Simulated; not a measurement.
The system is SiF4.

```
Si F
1.0
    -2.67526    2.67036    2.71876
     2.70237   -2.65545    2.73097
     2.67801    2.65820   -2.70385
Si F
1 4
Direct
  0.01900 0.00634 0.97946
  0.32750 0.34149 0.32796
  0.64654 0.99518 0.99543
  0.99511 0.94608 0.63028
  0.01185 0.71091 0.06687
```

Program: an electronic-structure code. Alike in all runs: potentials or basis built-in PAW; no spin polarisation; cell as given; smearing fermi-dirac 0.05 eV. Hardware: 2 threads of Arm Neoverse V1, on a shared host.

Order these runs on this cell by their wall time, lowest first.
A. task single point; level PBE; k mesh 3 × 3 × 3; cutoff (eV) 420; mesh quality coarse
B. task single point; level PBE; k mesh 7 × 7 × 7; cutoff (eV) 250; mesh quality not flagged
C. task band structure; level r2SCAN; k mesh 7 × 7 × 7; cutoff (eV) 500; points for each segment of the path 14; mesh quality not flagged

A (1.4 s), B (6.5 s), C (57 s).

Caveats: some runs use coarse meshes; the cutoff lies under the one recommended for these potentials (some runs).
